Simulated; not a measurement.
# YTlS2: how the settings move a single-point run

Aim: see which settings change the result for YTlS2, by how much, and at what cost.

Program: an electronic-structure code. Level of theory: reference: DFT, r2SCAN, all-electron LAPW, scalar-relativistic. These are calculated values, not measurements.

### 1 The system as given

It takes space group R-3m (No. 166, trigonal). The conventional cell has a = 4.020 Å, b = 4.020 Å, c = 22.465 Å, α = 90.00°, β = 90.00°, γ = 120.00°. Y (site symmetry -3m) is surrounded by 6 S at 2.76 Å. Around Tl (site symmetry -3m) lie 6 S at 3.24 Å. S (site symmetry 3m) is surrounded by 3 Y at 2.76 Å and 3 Tl at 3.24 Å.

As a file:

```cif
data_structure
_symmetry_space_group_name_H-M 'R-3m:H'
_symmetry_Int_Tables_number 166
_cell_length_a 4.0198
_cell_length_b 4.0198
_cell_length_c 22.4647
_cell_angle_alpha 90.000
_cell_angle_beta 90.000
_cell_angle_gamma 120.000
_cell_volume 314.37
loop_
_atom_site_label
_atom_site_type_symbol
_atom_site_symmetry_multiplicity
_atom_site_Wyckoff_symbol
_atom_site_fract_x
_atom_site_fract_y
_atom_site_fract_z
_atom_site_occupancy
Y1 Y 3 a 0.00000 0.00000 0.00000 1
Tl1 Tl 3 b 0.66667 0.33333 0.83333 1
S1 S 6 c 0.00000 0.00000 0.73287 1
```

### 2 Reference

File input.yaml:

```yaml
crystal:
  lattice:
    - [2.009912789, 1.1604236898, 7.48821955]
    - [-2.009912789, 1.1604236898, 7.48821955]
    - [0.0, -2.3208473795, 7.48821955]
  atoms:
    - { symbol: "Y", position: [0.0, 0.0, 0.0] }
    - { symbol: Tl, position: [0.5, 0.5, 0.5] }
    - { symbol: S, position: [0.73286528, 0.73286528, 0.73286528] }
    - { symbol: S, position: [0.26713472, 0.26713472, 0.26713472] }
kpoints:
  mp_grid: { grid: [7, 7, 7] }
  band_path:
    path:
      - [0.0, 0.0, 0.0]
      - [0.5, 0.5, 0.5]
      - [0.817323575, 0.182676425, 0.5]
      - [0.5, -0.182676425, 0.182676425]
      - [0.5, 0.0, 0.0]
      - [0.0, 0.0, 0.0]
      - [0.3413382125, -0.3413382125, 0.0]
      - [0.6586617875, 0.0, 0.3413382125]
      - [0.5, 0.0, 0.5]
    npoints: 14
scf:
  occupations: { method: fermi_dirac, width: 0.01 }
hamiltonian:
  xc: r2scan
  pseudopotentials: { kind: all_electron, lapw: { basis_error: 0.001 } }
output:
  forces: true
  stress: true
  eigenvalues: true
  populations: true
  dos: { projected: true, de: 0.2, e_range: [-14, 8] }
```

Command:

```console
$ dft run input.yaml --threads 1 --pin off --max-ram 4096MiB --backend cpu --events-out ev --progress --plain --runs-dir out
```

### 3 Variant: occupations.method tetrahedron, width left out

Changes to input.yaml since step 2:

```diff
@@ -25,3 +25,3 @@
 scf:
-  occupations: { method: fermi_dirac, width: 0.01 }
+  occupations: { method: tetrahedron }
 hamiltonian:
@@ -34,2 +34 @@
   populations: true
-  dos: { projected: true, de: 0.2, e_range: [-14, 8] }
```

Before running it: what results should come out? Wanted: for each run, ending; energy change; pressure; gap; force.

**Answer**, as computed:

| run | ending | energy change | pressure (GPa) | gap (eV) | force (eV/Å) | cycles | time |
| --- | --- | --- | --- | --- | --- | --- | --- |
| reference | converged | 0 | 0.1 | 1.92 | 0.01 | 10 | 76 s |
| 1: occupations.method tetrahedron, width left out | converged | 0.0 meV/atom (σ→0) | 0.1 | 1.92 | 0.01 | 10 | 76 s |

Times don't compare one to one where runs were asked for different outputs or read a saved state (see the inputs); cycles may leave out searches for a lower state.

Residual by cycle in the longest SCF loop of each run; runs are numbered as in the table. The quantity is the density residual dr2, in eV.

| cycle | reference | run 1 |
| --- | --- | --- |
| 1 | 3.66 | 3.66 |
| 2 | 0.81 | 0.81 |
| 3 | 0.135 | 0.135 |
| 4 | 0.00245 | 0.00245 |
| 5 | 2.2e-4 | 2.2e-4 |
| 6 | 7.1e-5 | 7.1e-5 |
| 7 | 1.2e-5 | 1.2e-5 |
| 8 | 1.2e-6 | 1.2e-6 |
| 9 | 5.8e-8 | 5.8e-8 |
| 10 | 6.0e-9 | 6.0e-9 |

**Reading.** The changed input (smearing) leaves the energy the same to the digits printed. The gap of the reference lacks spin-orbit coupling, though the cell holds Tl.

These are semilocal Kohn-Sham gaps, which aren't the measured quantity. Such gaps usually fall short of the measured ones; spin-orbit coupling, left out here, narrows gaps with Tl, so the two errors partly cancel.

Run times: two timed runs behind this (inputs of 4 atoms) took 76 s of wall time each, on one thread of Intel Xeon Platinum 8259CL (Skylake/Cascade Lake). The hosts were shared with other jobs. The program was a development build.
